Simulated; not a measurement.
Input and command of a calculation (plane waves; scalar-relativistic PAW potentials unless the input names others):

```yaml
crystal:
  lattice:
    - [3.878729, 0.0, 0.0]
    - [0.0, 3.878729, 0.0]
    - [0.0, 0.0, 3.878729]
  atoms:
    - { symbol: Cu, position: [0.5, 0.0, 0.0] }
    - { symbol: Cu, position: [0.0, 0.5, 0.0] }
    - { symbol: Cu, position: [0.0, 0.0, 0.5] }
    - { symbol: Pd, position: [0.5, 0.5, 0.5] }
    - { symbol: "N", position: [0.0, 0.0, 0.0] }
basis:
  ecutwfc: 420
kpoints:
  mp_grid: { grid: [10, 10, 10] }
hamiltonian:
  xc: scan0x
scf:
  occupations: { method: gaussian, width: 0.1 }
  max_iter: 80
output:
  forces: true
  eigenvalues: true
  stress: true
```

```bash
dft run input.yaml --threads 1 --pin off --max-ram 2560MiB --backend cpu --events-out ev --progress --plain --runs-dir out
```

**Question.** Will this input run?

**Answer.** The program refuses it, because of an unknown functional (hamiltonian.xc: "pbe" → "scan0x"). With the sound run's settings it is accepted.

Abridged log:
```
Error: YAML parse error: error: line 17 column 7: hamiltonian.xc: unknown variant `scan0x`, expected one of `lda`, `lda-pw`, `pw92`, `pbe`, `pbesol`, `rpbe`, `revpbe`, `blyp`, `pbe0`, `revpbe0`, `b3lyp`, `b3lyp5`, `hse06`, `wpbeh`, `hiss`, `lc_wpbe`, `cam_b3lyp`, `hf`, `r2scan`, `r2scanh`, `r2scan0`, `r2scan50`
  --> <input>:17:7
   |
15 |   mp_grid: { grid: [10, 10, 10] }
16 | hamiltonian:
17 |   xc: scan0x
   |       ^ hamiltonian.xc: unknown variant `scan0x`, expected one of `lda`, `lda-pw`, `pw92`, `pbe`, `pbesol`, `rpbe`, `revpbe`, `blyp`, `pbe0`, `revpbe0`, `b3lyp`, `b3lyp5`, `hse06`, `wpbeh`, `hiss`, `lc_wpbe`, `cam_b3lyp`, `hf`, `r2scan`, `r2scanh`, `r2scan0`, `r2scan50`
18 | scf:
19 |   occupations: { method: gaussian, width: 0.1 }
   |
```